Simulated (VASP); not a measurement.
# GaS (P6_3/mmc) in VASP: notebook, part 2 of 2

VASP 6.6.1. The steps go on from the part before.

**3. Band structure, PBE+D3(BJ), spin-orbit coupling, no magnetisation**

Input file INCAR:

```
PREC = Accurate
ENCUT = 520
EDIFF = 1E-6
ISMEAR = 0
SIGMA = 0.03
LREAL = False
LASPH = True
NELM = 80
ALGO = Normal
ISIF = 2
LWAVE = False
LCHARG = False
MAGMOM = 0 0 0 0 0 0 0 0 0 0 0 0 0 0 0 0 0 0 0 0 0 0 0 0
LORBIT = 11
LSORBIT = True
GGA_COMPAT = False
GGA = PE
IVDW = 12
NBANDS = 96
KPAR = 2
```

Input file KPOINTS:

```
regular mesh
0
Gamma
  6 6 2
```

Input file POSCAR:

```
GaS                                     
1.0
    3.5882280984      0.0000000000      0.0000000000
   -1.7941140492      3.1074966852      0.0000000000
    0.0000000000     -0.0000000000     15.4227156572
  Ga              S             
     4     4
Direct
     0.3333333300000021    0.6666666699999979    0.1706259713074623
     0.6666666699999979    0.3333333300000021    0.6706259713074623
     0.3333333300000021    0.6666666699999979    0.3293740286925377
     0.6666666699999979    0.3333333300000021    0.8293740286925377
     0.3333333300000021    0.6666666699999979    0.5999601510966729
     0.6666666699999979    0.3333333300000021    0.0999601510966728
     0.3333333300000021    0.6666666699999979    0.9000398489033271
     0.6666666699999979    0.3333333300000021    0.4000398489033272
```

Input file KPOINTS_OPT:

```
explicit points
96
Reciprocal
 0.0000000000  0.0000000000  0.0000000000 1
 0.0555555556  0.0000000000  0.0000000000 1
 0.1111111111  0.0000000000  0.0000000000 1
 0.1666666667  0.0000000000  0.0000000000 1
 0.2222222222  0.0000000000  0.0000000000 1
 0.2777777778  0.0000000000  0.0000000000 1
 0.3333333333  0.0000000000  0.0000000000 1
 0.3888888889  0.0000000000  0.0000000000 1
 0.4444444444  0.0000000000  0.0000000000 1
 0.5000000000  0.0000000000  0.0000000000 1
 0.5000000000  0.0000000000  0.0000000000 1
 0.4814814815  0.0370370370  0.0000000000 1
 0.4629629630  0.0740740741  0.0000000000 1
 0.4444444444  0.1111111111  0.0000000000 1
 0.4259259259  0.1481481481  0.0000000000 1
 0.4074074074  0.1851851852  0.0000000000 1
 0.3888888889  0.2222222222  0.0000000000 1
 0.3703703703  0.2592592592  0.0000000000 1
 0.3518518518  0.2962962963  0.0000000000 1
 0.3333333333  0.3333333333  0.0000000000 1
 0.3333333333  0.3333333333  0.0000000000 1
 0.2962962963  0.2962962963  0.0000000000 1
 0.2592592592  0.2592592592  0.0000000000 1
 0.2222222222  0.2222222222  0.0000000000 1
 0.1851851852  0.1851851852  0.0000000000 1
 0.1481481481  0.1481481481  0.0000000000 1
 0.1111111111  0.1111111111  0.0000000000 1
 0.0740740741  0.0740740741  0.0000000000 1
 0.0370370370  0.0370370370  0.0000000000 1
 0.0000000000  0.0000000000  0.0000000000 1
 0.0000000000  0.0000000000  0.0000000000 1
 0.0000000000  0.0000000000  0.0555555556 1
 0.0000000000  0.0000000000  0.1111111111 1
 0.0000000000  0.0000000000  0.1666666667 1
 0.0000000000  0.0000000000  0.2222222222 1
 0.0000000000  0.0000000000  0.2777777778 1
 0.0000000000  0.0000000000  0.3333333333 1
 0.0000000000  0.0000000000  0.3888888889 1
 0.0000000000  0.0000000000  0.4444444444 1
 0.0000000000  0.0000000000  0.5000000000 1
 0.0000000000  0.0000000000  0.5000000000 1
 0.0555555556  0.0000000000  0.5000000000 1
 0.1111111111  0.0000000000  0.5000000000 1
 0.1666666667  0.0000000000  0.5000000000 1
 0.2222222222  0.0000000000  0.5000000000 1
 0.2777777778  0.0000000000  0.5000000000 1
 0.3333333333  0.0000000000  0.5000000000 1
 0.3888888889  0.0000000000  0.5000000000 1
 0.4444444444  0.0000000000  0.5000000000 1
 0.5000000000  0.0000000000  0.5000000000 1
 0.5000000000  0.0000000000  0.5000000000 1
 0.4814814815  0.0370370370  0.5000000000 1
 0.4629629630  0.0740740741  0.5000000000 1
 0.4444444444  0.1111111111  0.5000000000 1
 0.4259259259  0.1481481481  0.5000000000 1
 0.4074074074  0.1851851852  0.5000000000 1
 0.3888888889  0.2222222222  0.5000000000 1
 0.3703703703  0.2592592592  0.5000000000 1
 0.3518518518  0.2962962963  0.5000000000 1
 0.3333333333  0.3333333333  0.5000000000 1
 0.3333333333  0.3333333333  0.5000000000 1
 0.2962962963  0.2962962963  0.5000000000 1
 0.2592592592  0.2592592592  0.5000000000 1
 0.2222222222  0.2222222222  0.5000000000 1
 0.1851851852  0.1851851852  0.5000000000 1
 0.1481481481  0.1481481481  0.5000000000 1
 0.1111111111  0.1111111111  0.5000000000 1
 0.0740740741  0.0740740741  0.5000000000 1
 0.0370370370  0.0370370370  0.5000000000 1
 0.0000000000  0.0000000000  0.5000000000 1
 0.5000000000  0.0000000000  0.5000000000 1
 0.5000000000  0.0000000000  0.4444444444 1
 0.5000000000  0.0000000000  0.3888888889 1
 0.5000000000  0.0000000000  0.3333333333 1
 0.5000000000  0.0000000000  0.2777777778 1
 0.5000000000  0.0000000000  0.2222222222 1
 0.5000000000  0.0000000000  0.1666666667 1
 0.5000000000  0.0000000000  0.1111111111 1
 0.5000000000  0.0000000000  0.0555555556 1
 0.5000000000  0.0000000000  0.0000000000 1
 0.3333333333  0.3333333333  0.0000000000 1
 0.3333333333  0.3333333333  0.0555555556 1
 0.3333333333  0.3333333333  0.1111111111 1
 0.3333333333  0.3333333333  0.1666666667 1
 0.3333333333  0.3333333333  0.2222222222 1
 0.3333333333  0.3333333333  0.2777777778 1
 0.3333333333  0.3333333333  0.3333333333 1
 0.3333333333  0.3333333333  0.3888888889 1
 0.3333333333  0.3333333333  0.4444444444 1
 0.3333333333  0.3333333333  0.5000000000 1
 0.0000000000  0.0000000000  0.0000000000 1
 0.0000000000  0.0000000000  0.5000000000 1
 0.3333333333  0.3333333333  0.5000000000 1
 0.3333333333  0.3333333333  0.0000000000 1
 0.5000000000  0.0000000000  0.5000000000 1
 0.5000000000  0.0000000000  0.0000000000 1
```

Potentials or basis: VASP PAW PBE potentials, release 64 (Ga_d, S).

Started as:

```bash
> cat potpaw_PBE.64/Ga_d/POTCAR potpaw_PBE.64/S/POTCAR > POTCAR
> mpirun -np 2 vasp_ncl > vasp.out
```

OUTCAR:

```text
PREC = Accurate
   ENCUT = 520
   EDIFF = 1E-6
   ISMEAR = 0
   LREAL = False
   LASPH = True
   NELM = 80
   ISIF = 2
   LORBIT = 11
   LSORBIT = True
   GGA = PE
   IVDW = 12
 IVDW          = 12

 ion  position               nearest neighbor table
   1  0.333  0.667  0.171-   6 2.34   6 2.34   6 2.34   3 2.45
   2  0.667  0.333  0.671-   5 2.34   5 2.34   5 2.34   4 2.45
   3  0.333  0.667  0.329-   8 2.34   8 2.34   8 2.34   1 2.45
   4  0.667  0.333  0.829-   7 2.34   7 2.34   7 2.34   2 2.45
   5  0.333  0.667  0.600-   2 2.34   2 2.34   2 2.34
   6  0.667  0.333  0.100-   1 2.34   1 2.34   1 2.34
   7  0.333  0.667  0.900-   4 2.34   4 2.34   4 2.34
   8  0.667  0.333  0.400-   3 2.34   3 2.34   3 2.34

  LATTYP: Found a hexagonal cell.
 ALAT       =     3.5882280984
 C/A-ratio  =     4.2981424910

  Lattice vectors:

[... 1697 lines left out ...]
    7        1.348   2.379   0.000   3.727
    8        1.348   2.379   0.000   3.727
--------------------------------------------------
tot          8.894  12.580  40.059  61.533

 magnetization (x)

# of ion       s       p       d       tot
------------------------------------------
    1        0.000  -0.000   0.000  -0.000
    2        0.000   0.000   0.000   0.000
    3        0.000   0.000  -0.000   0.000
    4       -0.000  -0.000   0.000  -0.000
    5        0.000   0.000   0.000   0.000
    6        0.000  -0.000   0.000  -0.000
    7        0.000  -0.000   0.000  -0.000
    8        0.000   0.000   0.000   0.000
--------------------------------------------------
tot          0.000  -0.000   0.000  -0.000

 magnetization (y)

# of ion       s       p       d       tot
------------------------------------------
    1        0.000   0.000   0.000   0.000
    2        0.000   0.000   0.000   0.000
    3        0.000   0.000   0.000   0.000
    4        0.000  -0.000   0.000  -0.000
    5        0.000  -0.000   0.000  -0.000
    6        0.000   0.000   0.000   0.000
    7        0.000   0.000   0.000   0.000
    8        0.000   0.000   0.000   0.000
--------------------------------------------------
tot          0.000   0.000   0.000   0.000

 magnetization (z)

# of ion       s       p       d       tot
------------------------------------------
    1        0.000   0.000   0.000   0.000
    2        0.000   0.000   0.000   0.000
    3        0.000   0.000   0.000   0.000
    4        0.000   0.000   0.000   0.000
    5        0.000   0.000   0.000   0.000
    6        0.000   0.000   0.000   0.000
    7        0.000   0.000   0.000   0.000
    8        0.000   0.000   0.000   0.000
--------------------------------------------------
tot          0.000   0.000   0.000   0.000
```

OSZICAR:

```text
N       E                     dE             d eps       ncg     rms          rms(c)
DAV:   1     0.908599813606E+03    0.90860E+03   -0.32156E+04  3064   0.234E+03
DAV:   2     0.192432837876E+03   -0.71617E+03   -0.67787E+03  2696   0.715E+02
DAV:   3    -0.117700752905E+02   -0.20420E+03   -0.19296E+03  3504   0.231E+02
DAV:   4    -0.325856795051E+02   -0.20816E+02   -0.20455E+02  3104   0.744E+01
DAV:   5    -0.341689051058E+02   -0.15832E+01   -0.15769E+01  4072   0.213E+01    0.134E+01
DAV:   6    -0.332571102436E+02    0.91179E+00   -0.17312E+00  3976   0.195E+01    0.874E+00
DAV:   7    -0.332285413498E+02    0.28569E-01   -0.13702E+00  3264   0.591E+00    0.147E+00
DAV:   8    -0.332190003883E+02    0.95410E-02   -0.26686E-01  3256   0.549E+00    0.139E+00
DAV:   9    -0.332224161753E+02   -0.34158E-02   -0.45727E-02  3504   0.132E+00    0.298E-01
DAV:  10    -0.332214968680E+02    0.91931E-03   -0.42875E-03  3960   0.590E-01    0.214E-01
[... 65 further cycles ...]
DAV:   1     0.109962470603E+05   -0.21920E+05     2664
DAV:   2     0.229238182276E+04   -0.87039E+04     2304
DAV:   3    -0.133723864323E+03   -0.24261E+04     2864
DAV:   4    -0.389112772797E+03   -0.25539E+03     2624
DAV:   5    -0.409861995276E+03   -0.20749E+02     3344
DAV:   6    -0.410208134082E+03   -0.34614E+00     2920
DAV:   7    -0.410223494759E+03   -0.15361E-01     3448
DAV:   8    -0.410223718950E+03   -0.22419E-03     2920
DAV:   9    -0.410223724936E+03   -0.59854E-05     3104
DAV:  10    -0.410223725072E+03   -0.13588E-06     1616
```

stdout:

```text
POSCAR found type information on POSCAR GaS
 POSCAR found :  2 types and       8 ions
 scaLAPACK will be used
 LDA part: xc-table for (Slater+PW92), standard interpolation
 POSCAR, INCAR and KPOINTS ok, starting setup
 FFT: planning ... GRIDC
 FFT: planning ... GRID_SOFT
 FFT: planning ... GRID
 WAVECAR not read
 entering main loop
 Start KPOINTS_OPT (optional k-point list driver)
k-point batch [1-14\96]
k-point batch [15-28\96]
k-point batch [29-42\96]
k-point batch [43-56\96]
k-point batch [57-70\96]
k-point batch [71-84\96]
k-point batch [85-96\96]
```

Run time: 17 min. Hardware: 2 MPI ranks of Intel Xeon 6975P-C (Granite Rapids), shared host; peak memory 0.86 GiB.

Results:

```
Free energy                                           : -35.4116 eV
Pressure                                              : 0.1 GPa
Largest force                                         : 0.006 eV/Å
Valence electrons inside the program's atomic spheres : Ga 11.66; S 3.73
Dispersion energy per atom                            : -0.274 eV
```

Forces on the atoms (eV/Å):
```
Ga   0.000  0.000  0.001
Ga   0.000  0.000  0.001
Ga   0.000  0.000 -0.001
Ga   0.000  0.000 -0.001
S    0.000  0.000  0.006
S    0.000  0.000  0.006
S    0.000  0.000 -0.006
S    0.000  0.000 -0.006
```

**4. Band structure, TB-mBJ**

POSCAR is that of step 3.

Input file INCAR.step1:

```
PREC = Accurate
ENCUT = 520
EDIFF = 1E-5
ISMEAR = 0
SIGMA = 0.03
LREAL = False
LASPH = True
NELM = 80
ALGO = Normal
ISIF = 2
LWAVE = True
LCHARG = False
NBANDS = 48
KPAR = 2
GGA = PE
```

Input file INCAR.step2:

```
PREC = Accurate
ENCUT = 520
EDIFF = 1E-6
ISMEAR = 0
SIGMA = 0.03
LREAL = False
LASPH = True
NELM = 80
ALGO = Normal
ISIF = 2
LWAVE = False
LCHARG = False
METAGGA = MBJ
NBANDS = 48
KPAR = 2
ISTART = 1
```

Input file KPOINTS:

```
regular mesh
0
Gamma
  9 9 2
```

KPOINTS_OPT is that of step 3.

Started as:

```bash
> cat potpaw_PBE.64/Ga_d/POTCAR potpaw_PBE.64/S/POTCAR > POTCAR
> cp INCAR.step1 INCAR
> mpirun -np 2 vasp_std > vasp.out
> cp INCAR.step2 INCAR
> mpirun -np 2 vasp_std > vasp.out
```

Run time: 7.1 min. Hardware: 2 MPI ranks of Intel Xeon 6975P-C (Granite Rapids), shared host; peak memory 0.49 GiB.

The run converged. Its results:

```yaml
Band_gap_on_the_k_mesh: 2.25 eV, indirect (least direct gap 2.77 eV)
Band_gap_along_the_path: 2.22 eV, indirect (least direct gap 2.77 eV)
```

Levels at the corners of the path, in eV from the valence-band top:
```csv
point,band 35,band 36,band 37,band 38,band 39,band 40,band 41,band 42
Γ,-1.55,-1.55,-1.25,0.00,2.77,3.29,3.88,4.10
M,-2.60,-2.25,-1.98,-1.52,2.22,2.69,2.78,3.34
M,-2.60,-2.25,-1.98,-1.52,2.22,2.69,2.78,3.34
K,-2.28,-2.28,-1.84,-1.84,2.43,2.83,4.14,4.14
K,-2.28,-2.28,-1.84,-1.84,2.43,2.83,4.14,4.14
Γ,-1.55,-1.55,-1.25,0.00,2.77,3.29,3.88,4.10
Γ,-1.55,-1.55,-1.25,0.00,2.77,3.29,3.88,4.10
A,-1.57,-1.57,-0.58,-0.58,3.08,3.08,3.97,3.97
A,-1.57,-1.57,-0.58,-0.58,3.08,3.08,3.97,3.97
L,-2.44,-2.44,-1.74,-1.74,2.44,2.44,3.06,3.06
L,-2.44,-2.44,-1.74,-1.74,2.44,2.44,3.06,3.06
H,-2.43,-2.43,-1.75,-1.75,2.61,2.61,4.00,4.00
H,-2.43,-2.43,-1.75,-1.75,2.61,2.61,4.00,4.00
A,-1.57,-1.57,-0.58,-0.58,3.08,3.08,3.97,3.97
L,-2.44,-2.44,-1.74,-1.74,2.44,2.44,3.06,3.06
M,-2.60,-2.25,-1.98,-1.52,2.22,2.69,2.78,3.34
K,-2.28,-2.28,-1.84,-1.84,2.43,2.83,4.14,4.14
H,-2.43,-2.43,-1.75,-1.75,2.61,2.61,4.00,4.00
```

Caveat: the PAW data sets were made with another functional, which shifts forces and pressure a little.

**5. Band structure, TB-mBJ, spin-orbit coupling, no magnetisation**

POSCAR is that of step 4.

Changes to INCAR.step1 since step 4:

```diff
@@ -12,3 +12,7 @@
 LCHARG = False
-NBANDS = 48
+MAGMOM = 0 0 0 0 0 0 0 0 0 0 0 0 0 0 0 0 0 0 0 0 0 0 0 0
+LORBIT = 11
+LSORBIT = True
+GGA_COMPAT = False
+NBANDS = 96
 KPAR = 2
```

Changes to INCAR.step2 since step 4:

```diff
@@ -12,4 +12,8 @@
 LCHARG = False
+MAGMOM = 0 0 0 0 0 0 0 0 0 0 0 0 0 0 0 0 0 0 0 0 0 0 0 0
+LORBIT = 11
+LSORBIT = True
+GGA_COMPAT = False
 METAGGA = MBJ
-NBANDS = 48
+NBANDS = 96
 KPAR = 2
```

Input file KPOINTS:

```
regular mesh
0
Gamma
  6 6 2
```

KPOINTS_OPT is that of step 4.

Started as:

```bash
> cat potpaw_PBE.64/Ga_d/POTCAR potpaw_PBE.64/S/POTCAR > POTCAR
> cp INCAR.step1 INCAR
> mpirun -np 2 vasp_ncl > vasp.out
> cp INCAR.step2 INCAR
> mpirun -np 2 vasp_ncl > vasp.out
```

It took 37 min on 2 MPI ranks of Intel Xeon 6975P-C (Granite Rapids), shared host; peak memory 1 GiB.

The run converged. Its results:

| Item | Value |
| --- | --- |
| Valence electrons inside the program's atomic spheres | Ga 11.40; S 3.96 |

Caveat: the PAW data sets were made with another functional, which shifts forces and pressure a little.

**6. Overview**

```csv
level,spin,k mesh,gap on the mesh (eV),pressure (GPa)
PBE+D3(BJ),off,9 × 9 × 2,1.57,0.0
PBE+D3(BJ),"SOC, no magnetisation",6 × 6 × 2,-,0.1
TB-mBJ,off,9 × 9 × 2,2.25,-
TB-mBJ,"SOC, no magnetisation",6 × 6 × 2,-,-
```

Alike in all rows: task band structure; potentials or basis VASP PAW PBE potentials, release 64 (Ga_d, S); cell as given; cutoff (eV) 520; smearing gaussian 0.03 eV.

Caveats: the PAW data sets were made with another functional, which shifts forces and pressure a little (some runs).

Absolute energies hang on the potentials; compare differences alone.

**7. Comparison with measurements**

Step 2. A measured gap of GaS is 2.59 eV (indirect; 77 K; quoted in “Vapor-liquid-solid growth of highly-mismatched semiconductor nanowires with high-fidelity van der Waals layer stacking”, 2022, arxiv:2211.03366); the calculated 1.56 eV misses it by -1.03 eV. 2 values of this kind are on record (2.53 to 2.59 eV); this one was drawn at random. Spin-orbit coupling on Ga is left out. The value is that of PBE+D3(BJ), without temperature or zero-point motion. Semilocal functionals fall short of measured gaps as a rule.

Step 4. Measured gap of GaS: 2.53 eV (indirect; 300 K; quoted in “Vapor-liquid-solid growth of highly-mismatched semiconductor nanowires with high-fidelity van der Waals layer stacking”, 2022, arxiv:2211.03366). This calculation gives 2.22 eV (-0.31 eV). 2 values of this kind are on record (2.53 to 2.59 eV); this one was drawn at random. Spin-orbit coupling on Ga is left out. The value is that of TB-mBJ, without temperature or zero-point motion.
